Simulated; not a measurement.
MoS2: from supercell energies to defect levels (Li interstitial)

All numbers below come from DFT PBE, scalar-relativistic, plane waves, PAW. Run with 420 eV cutoff, 2×2×2 k-mesh, shifted by half a step, Gaussian smearing of 0.01 eV, collinear spin in charge 0 alone.

Host crystal, relaxed:

```yaml
crystal:
  lattice:
    - [1.59259, 0.91948, 7.43832]
    - [-1.59259, 0.91948, 7.43832]
    - [0.00000, -1.83896, 7.43832]
  atoms:
    - { symbol: Mo, position: [0.99978, 0.99978, 0.99978] }
    - { symbol: S, position: [0.40313, 0.40313, 0.40313] }
    - { symbol: S, position: [0.26309, 0.26309, 0.26309] }
```

The Li interstitial was set at (0.812, 0.844, 0.844) of the host cell, in a supercell of 39 sites (850 Å³), relaxed at fixed cell in each charge q. The host's Kohn–Sham gap is 1.45 eV and its static dielectric constant 9.7 (mean). For each charge: the supercell's free energy over the neutral one with q electrons exchanged at the valence band top, F(q) − F(0) + qE_v; the image-charge term; and the term that aligns the potential far from the defect with the host's.

| q | F(q) − F(0) + qE_v (eV) | image charge (eV) | alignment (eV) |
| --- | --- | --- | --- |
| +1 | -1.774 | 0.257 | 0.065 |
| 0 | 0.000 | 0.000 | 0.000 |

Problem. Add the terms and find the levels between neighbouring charges, ε(q/q′) = [A(q′) − A(q)]/(q − q′), with and without the two corrections.

Solution. A(q): -1.452 eV for +1, 0.000 eV for 0.
| level | corrected (eV over E_v) | uncorrected (eV) |
| --- | --- | --- |
| (+1/0) | 1.45 | 1.77 |

As a check, a point charge in a simple cubic cell of this volume has q²αe²/(2εL) = 0.223 q² eV (e² = 14.40 eV Å, α = 2.837, L = 9.47 Å); the shape of the real cell and the anisotropy of ε can change it somewhat. The term grows as q², so it pushes donor levels down and acceptor levels up.

Problem. Which of these charges is lowest with the Fermi level at the valence band top, at mid-gap and at the conduction band bottom?

Solution. The line A(q) + qE_F that lies lowest gives the charge: +1 at E_F = 0.00 eV, +1 at E_F = 0.73 eV, +1 at E_F = 1.45 eV. (+1/0) falls outside this Kohn–Sham gap, so the change of charge isn't reached within it; the real gap is usually wider and may hold a localised level, while a level that comes from a carrier in the host's bands only marks the band edge and moves with it. In charge 0 the cell has partly filled levels, from a carrier spread over the host's bands, a defect level that the small cell broadens into a band, or a degenerate defect level that the symmetric start can't split, so the levels beside it are doubtful. In charge 0 the extra carrier may sit in the host's bands, sampled away from their edge; a term of 0.00 eV would put the level beside it at that edge (it also undoes corrections that don't apply to a spread carrier) and isn't included above. Charges beyond those computed could lie lower near the band edges.

Problem. The neutral defect forms at -0.40 eV with atoms taken from and returned to the elements. What are the formation energies at those three Fermi levels, and what share of sites would hold the defect at 1200 K with E_F at mid-gap, if the host still stood at that temperature?

Solution. E_f = E_f(0) + A(q) + qE_F = -1.85, -1.13, -0.40 eV. With E_f this low the dilute formula fails: the defect would form in large numbers and pin the Fermi level, or these chemical potentials lie outside the host's range of stability. This is the Li-rich limit; a poorer supply of Li, or a competing compound of it, raises E_f. The small cell and the narrow Kohn–Sham gap leave errors of tenths of an eV or more.

Of the two charge states computed, Li⁺ is clearly the lower at the valence band top and at mid-gap, as expected for an electropositive intercalant. The Li 2s electron goes to conduction states of mainly Mo 4d character, while the ion is held largely by electrostatic attraction to the surrounding sulfur. The (+1/0) level coincides with the conduction band edge, so it fits a shallow donor but gives no binding energy for the electron.

The host geometry needs more caution. The layers repeat every 7.43832 Å along the stacking axis, far more than in real MoS2, most likely because PBE lacks the dispersion attraction that holds them together. Such separation weakens the interlayer coupling of S p_z and Mo d_z² states and probably widens the gap, so any likeness to the measured bulk gap would be partly fortuitous. It also leaves Li in an overly open gallery, where its contact with sulfur and its insertion energy may differ appreciably from those in the real crystal.

Cost: 6 of the runs behind this needed 3.3 s to 2.9 min of wall time each (median 45 s), on 1 to 10 threads of various AMD EPYC and Intel Xeon processors (where recorded). Among them: PBE single point (39 atoms), 65 s on 4 threads; PBE relaxation (2 runs, 40 atoms), 77 s to 2.9 min each on 4 threads. Launch command of the longest: `dft run input.yaml --threads 4 --pin off --max-ram 10240MiB --backend cpu --events-out ev --progress --plain --runs-dir out`. The times give a sense of scale, and aren't a controlled comparison. Some machines were shared with other jobs. The program was a development build.
